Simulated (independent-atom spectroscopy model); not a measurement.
**Photoelectron survey of Cs₂ReF₆**

Material: Cs₂ReF₆, density 5.602 g/cm³ (from a cell in the Crystallography Open Database). Simulated without chemical shifts from Dirac-Slater cross sections, dipole angular factors and TPP-2M paths; analyser transmission is flat. The TPP-2M gap parameter is set to 0, which shortens the paths if the solid is an insulator. At this photon energy non-dipole terms are ignored and TPP-2M is extrapolated. Listed are full shells bound by more than 14 eV, with kinetic energy above 150 eV and area above 1 % of the strongest (a doublet is listed only if both partners pass the cuts on binding and kinetic energy, and then whole if its stronger partner passes 1 %); Auger lines and the 2s levels of N, O and F are left out, and shallow levels are bands in real solids.

Input settings:

```yaml
task: "xps"
elements: ["Cs", "Re", "F"]
counts: [2, 1, 6]
density: 5.602   # g/cm^3
photon_energy: 2984.3   # eV
source_analyser_angle: 54.7   # deg
valence_electrons: 51
tpp_gap_parameter: 0.0   # eV
```

Conditions: photon energy 2984.3 eV, 54.7° between source and analyser.

```
binding energy (eV)  assignment  relative intensity
               22.7       Cs 5s                 1.6
               34.6    Re 5p3/2                 3.9
               40.5    Re 4f7/2                 8.4
               42.9    Re 4f5/2                 6.7
               45.6    Re 5p1/2                 2.0
               77.5    Cs 4d5/2                13.7
               79.8    Cs 4d3/2                 9.7
               83.0       Re 5s                 1.9
              161.3    Cs 4p3/2                18.7
              172.4    Cs 4p1/2                 9.9
              232.3       Cs 4s                 8.9
              260.5    Re 4d5/2                31.1
              273.9    Re 4d3/2                22.3
              446.8    Re 4p3/2                22.3
              518.7    Re 4p1/2                10.5
              625.4       Re 4s                 8.2
              685.4        F 1s                47.3
              726.6    Cs 3d5/2                73.1
              740.5    Cs 3d3/2                51.4
             1003.0    Cs 3p3/2                70.7
             1071.0    Cs 3p1/2                35.7
             1211.0       Cs 3s                25.8
             1883.0    Re 3d5/2               100.0
             1949.0    Re 3d3/2                67.9
             2367.0    Re 3p3/2                30.4
             2682.0    Re 3p1/2                 7.9
```
